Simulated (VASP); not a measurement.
YSi:

```
Y Si
1.0
     2.14330   -5.28377    0.00000
     2.14330    5.28377    0.00000
     0.00000    0.00000    3.83365
Y Si
2 2
Direct
  0.14063 0.85937 0.25000
  0.85937 0.14063 0.75000
  0.42448 0.57552 0.25000
  0.57552 0.42448 0.75000
```

The cell is a database's computed one.

| Property | Result |
| --- | --- |
| Program | VASP 6.6.1 |
| Task | relaxation of cell and atoms |
| Functional | LDA |
| Potentials or basis | VASP PAW LDA potentials, release 64 (Y_sv, Si) |
| Cutoff | 600 eV |
| k mesh | 10 × 10 × 10 |
| Occupations | methfessel-paxton, width 0.1 eV |
| Spin | no spin polarisation |

At the start: pressure -4.8 GPa; volume 21.71 Å³/atom.

Question: How do energy, volume and symmetry change on relaxing?

Answer: Over 8 steps the energy falls by 17.8 meV/atom and the volume is 20.59 Å³/atom (-5.1 %); space group Cmcm (No. 63, to 0.05 Å).

The path:
```tsv
step	energy change (eV)	largest force (eV/Å)	pressure (GPa)	volume (Å³)
1	0.0000	0.0692	-4.81	86.83
2	-0.0201	0.1130	4.82	78.89
3	-0.0705	0.0859	-0.01	82.39
4	-0.0705	0.0863	0.10	82.30
5	-0.0711	0.0339	0.09	82.29
6	-0.0712	0.0136	0.09	82.28
7	-0.0712	0.0075	-0.07	82.42
8	-0.0712	0.0075	-0.02	82.38
```

Final structure:
```xyz
4
Lattice="2.1024 -5.1869 0.0000 2.1024 5.1869 0.0000 0.0000 0.0000 3.7770" Properties=species:S:1:pos:R:3 pbc="T T T"
Y     2.1024    3.7281    0.9443
Y     2.1024   -3.7281    2.8328
Si    2.1024    0.7912    0.9443
Si    2.1024   -0.7912    2.8328
```

The LDA cell relaxation behind this (4 atoms in its input) took 15 min on 2 MPI ranks of Intel Xeon Platinum 8488C (Sapphire Rapids). Launch command: `mpirun -np 2 vasp_std > vasp.out`. The host was shared with other jobs.
